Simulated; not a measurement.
Runs of the program on FePt3 (Isoferroplatinum). Symmetry: Pm-3m, No. 221, cubic system. The conventional cell has a = 3.864 Å, b = 3.864 Å, c = 3.864 Å, α = 90.00°, β = 90.00°, γ = 90.00°. Pt (site symmetry 4/mmm) has 8 Pt at 2.73 Å and 4 Fe at 2.73 Å as nearest neighbours. Fe (site symmetry m-3m) is surrounded by 12 Pt at 2.73 Å.

```csv
task,level,cell,k mesh,atoms under strain,gap on the mesh (eV),pressure (GPa),moment (μB),relaxed volume (Å³/atom)
relaxation of cell and atoms,PBEsol+D3(BJ),relaxed,7 × 7 × 7,-,-,0.0,4.12,13.98
elastic constants,PBE,as given,5 × 5 × 5,clamped,none,(a),4.53,-
relaxation of cell and atoms,PBE+D4,relaxed,7 × 7 × 7,-,none,0.0,(b),14.58
phonons,PBEsol,as given,5 × 5 × 5,-,none,-,4.51,-
phonons,PBE,as given,5 × 5 × 5,-,none,-,4.53,-
```

Alike in all rows: potentials or basis built-in PAW; spin collinear, ferromagnetic start; cutoff (eV) 420; smearing fermi-dirac 0.05 eV.

Problem. Fill in the values left out.

Solution. (a) 9.2; (b) 4.35.

Caveats: the plane-wave basis is chosen anew once the cell has moved, so the energies of steps on either side of that aren't comparable (some runs); the PAW data sets come from PBE, with cores solved anew for the run's functional, which leaves a small shift of forces and pressure (some runs); the cell is more than 3 GPa from zero pressure, which shifts response properties (some runs); elastic constants of metals need much finer meshes, so these are rough (some runs); pairwise dispersion overbinds metals, which lowers pressure and volume (some runs).

A k mesh can miss the band edges, and the runs leave out spin-orbit coupling on Pt.

A gap of «none» marks a metal or a gap under the smearing width.

Wall times: PBE elastic-constant run (4 atoms), 7.1 s; PBEsol+D3(BJ) cell relaxation (4 atoms), 7.7 s; PBE+D4 cell relaxation (4 atoms), 7.9 s; PBEsol phonon run, 13 s; PBE phonon run, 13 s. They ran on 2 threads of AMD EPYC 9R45 (Zen 5). Launch command: `dft run input.yaml --threads 2 --pin off --max-ram 5632MiB --backend cpu --events-out ev --progress --plain --runs-dir out`. The times give a sense of scale, and aren't a controlled comparison. The hosts were shared with other jobs. The program was a development build.
